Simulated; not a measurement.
FeAs2 (Lollingite):

```
As Fe
1.0
     5.30120    0.00000    0.00000
     0.00000    5.98580    0.00000
     0.00000    0.00000    2.88220
As Fe
4 2
Direct
  0.32370 0.86240 0.50000
  0.67630 0.13760 0.50000
  0.82370 0.63760 0.00000
  0.17630 0.36240 0.00000
  0.50000 0.50000 0.50000
  0.00000 0.00000 0.00000
```

Base run:

- Program: an electronic-structure code
- Functional: PBE
- Potentials or basis: built-in PAW
- Cutoff: 420 eV (not typed: the program's choice for these potentials)
- k mesh: 4 × 4 × 8
- Occupations: fermi-dirac, width 0.05 eV
- Spin: collinear spin, ferromagnetic start
- Starting moments: [0.0, 0.0, 0.0, 0.0, 4.5, 4.5] μB
- Fixed moment: 9 μB

Its results: pressure 31.4 GPa; site moments As +0.28; Fe +3.15 μB; largest force 1.119 eV/Å.

The run is repeated on the same cell with these changes: fixed moment from 9 μB to 3 μB; moments at the start from [0.0, 0.0, 0.0, 0.0, 4.5, 4.5] to [0.0, 0.0, 0.0, 0.0, 1.5, 1.5]. What comes out?

Pressure 7.1 GPa; site moments As -0.01; Fe +1.50 μB; largest force 0.405 eV/Å.

Caveats: the total moment is fixed, so each spin has its own Fermi level; only a ferromagnetic start was run, and an antiferromagnetic order may lie lower in energy; the thresholds are loose for stress; the pressure on the cell as given is tens of GPa (some runs); forces of over 1 eV/Å show positions far from the minimum, so gaps and moduli don't describe the material at rest (some runs).

Run times: two timed runs behind this (PBE single point; inputs of 6 atoms) needed 17 s of wall time each, on 2 threads of Intel Xeon Platinum 8488C (Sapphire Rapids). Launch command: `dft run input.yaml --threads 2 --pin off --max-ram 5632MiB --backend cpu --events-out ev --progress --plain --runs-dir out`. The hosts were shared, and the program was a development build.
